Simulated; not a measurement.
**Relaxation of P23S**

All numbers below come from an electronic-structure code, DFT PBE+D3(BJ), scalar-relativistic, plane waves, PAW. Settings: 420 eV cutoff, 4×4×4 k-mesh, shifted by half a step, Gaussian smearing of 0.10 eV, no spin polarisation.

What was changed: S on a P site (Wyckoff letter f), charge +0, atoms relaxed at the host's cell.

A cell with an odd number of electrons and no spin polarisation is a metal by construction and may be lower with spin.

In a supercell of 24 atoms the defect feels its periodic images, and the cell reads as a metal on the mesh, so a level in the gap can't be told from a carrier in the bands.

Spin polarisation was left out.

Command:

```bash
dft run input.yaml --threads 4 --pin off --max-ram 10240MiB --backend cpu --events-out ev --progress --plain --runs-dir out
```

Input:

```yaml
crystal:
  lattice:
    - [4.9837863878, 5.0957603402, 4.1668625431]
    - [-4.9837863878, -5.0957603402, 4.1668625431]
    - [4.9837863878, -5.0957603402, -4.1668625431]
  atoms:
    - { symbol: S, position: [0.6307152612, 0.070428934, 0.7730470061] }
    - { symbol: P, position: [0.1307152612, 0.570428934, 0.7730470061] }
    - { symbol: P, position: [0.7973819279, 0.570428934, 0.4397136728] }
    - { symbol: P, position: [0.9640485946, 0.070428934, 0.1063803394] }
    - { symbol: P, position: [0.4640485946, 0.570428934, 0.1063803394] }
    - { symbol: P, position: [0.2973819279, 0.070428934, 0.4397136728] }
    - { symbol: P, position: [0.4526180721, 0.3923317449, 0.2730470061] }
    - { symbol: P, position: [0.9526180721, 0.8923317449, 0.2730470061] }
    - { symbol: P, position: [0.6192847388, 0.8923317449, 0.9397136728] }
    - { symbol: P, position: [0.7859514054, 0.3923317449, 0.6063803394] }
    - { symbol: P, position: [0.2859514054, 0.8923317449, 0.6063803394] }
    - { symbol: P, position: [0.1192847388, 0.3923317449, 0.9397136728] }
    - { symbol: P, position: [0.2026180721, 0.429571066, 0.5602863272] }
    - { symbol: P, position: [0.7026180721, 0.929571066, 0.5602863272] }
    - { symbol: P, position: [0.3692847388, 0.929571066, 0.2269529939] }
    - { symbol: P, position: [0.5359514054, 0.429571066, 0.8936196606] }
    - { symbol: P, position: [0.0359514054, 0.929571066, 0.8936196606] }
    - { symbol: P, position: [0.8692847388, 0.429571066, 0.2269529939] }
    - { symbol: P, position: [0.3807152612, 0.1076682551, 0.0602863272] }
    - { symbol: P, position: [0.8807152612, 0.6076682551, 0.0602863272] }
    - { symbol: P, position: [0.5473819279, 0.6076682551, 0.7269529939] }
    - { symbol: P, position: [0.7140485946, 0.1076682551, 0.3936196606] }
    - { symbol: P, position: [0.2140485946, 0.6076682551, 0.3936196606] }
    - { symbol: P, position: [0.0473819279, 0.1076682551, 0.7269529939] }
basis:
  ecutwfc: 420
  xc_grid: 2
kpoints:
  mp_grid: { grid: [4, 4, 4], shift: [0.5, 0.5, 0.5] }
hamiltonian:
  xc: pbe
  dispersion: d3bj
scf:
  occupations: { method: gaussian, width: 0.1 }
output:
  forces: true
  stress: false
  eigenvalues: true
  write_density: true
  write_potential: true
  elf: true
  volumetric_format: npy
relax:
  adjacent_minimum: "off"
  f_tol: 0.025
  max_steps: 45
```

F is the free energy.

Steps:

| step | F − F(1) (eV) | largest force component (eV/Å) |
| --- | --- | --- |
| 1 | 0.0000 | 0.571 |
| 2 | -0.0737 | 0.367 |
| 3 | -0.1008 | 0.143 |
| 4 | -0.1075 | 0.139 |
| 5 | -0.1112 | 0.095 |
| 6 | -0.1189 | 0.078 |
| 7 | -0.1129 | 0.194 |
| 8 | -0.1240 | 0.100 |
| 9 | -0.1264 | 0.056 |
| 10 | -0.1277 | 0.012 |
| 11 | -0.1277 | 0.012 |

Relaxed structure:

```yaml
crystal:
  lattice:
    - [4.98379, 5.09576, 4.16686]
    - [-4.98379, -5.09576, 4.16686]
    - [4.98379, -5.09576, -4.16686]
  atoms:
    - { symbol: S, position: [0.60889, 0.05439, 0.77884] }
    - { symbol: P, position: [0.13309, 0.57252, 0.77276] }
    - { symbol: P, position: [0.79967, 0.57327, 0.44098] }
    - { symbol: P, position: [0.96265, 0.07203, 0.10424] }
    - { symbol: P, position: [0.46562, 0.57327, 0.10694] }
    - { symbol: P, position: [0.30113, 0.07203, 0.44272] }
    - { symbol: P, position: [0.45399, 0.39611, 0.27545] }
    - { symbol: P, position: [0.95423, 0.89446, 0.27356] }
    - { symbol: P, position: [0.61137, 0.88478, 0.94655] }
    - { symbol: P, position: [0.78846, 0.39447, 0.60910] }
    - { symbol: P, position: [0.27156, 0.88478, 0.60675] }
    - { symbol: P, position: [0.11870, 0.39447, 0.93934] }
    - { symbol: P, position: [0.20152, 0.42671, 0.55852] }
    - { symbol: P, position: [0.71407, 0.91924, 0.53850] }
    - { symbol: P, position: [0.37147, 0.93038, 0.22940] }
    - { symbol: P, position: [0.53809, 0.43145, 0.89360] }
    - { symbol: P, position: [0.03431, 0.93038, 0.89224] }
    - { symbol: P, position: [0.87119, 0.43145, 0.22669] }
    - { symbol: P, position: [0.38001, 0.10995, 0.06327] }
    - { symbol: P, position: [0.88389, 0.61076, 0.06020] }
    - { symbol: P, position: [0.54762, 0.60905, 0.72575] }
    - { symbol: P, position: [0.71939, 0.11249, 0.39339] }
    - { symbol: P, position: [0.21664, 0.60905, 0.39476] }
    - { symbol: P, position: [0.05244, 0.11249, 0.72644] }
```

The run converged. The run took 3.6 min on 4 threads of Intel(R) Xeon(R) Platinum 8488C (Sapphire Rapids) (shared host), peak memory 1.5 GiB.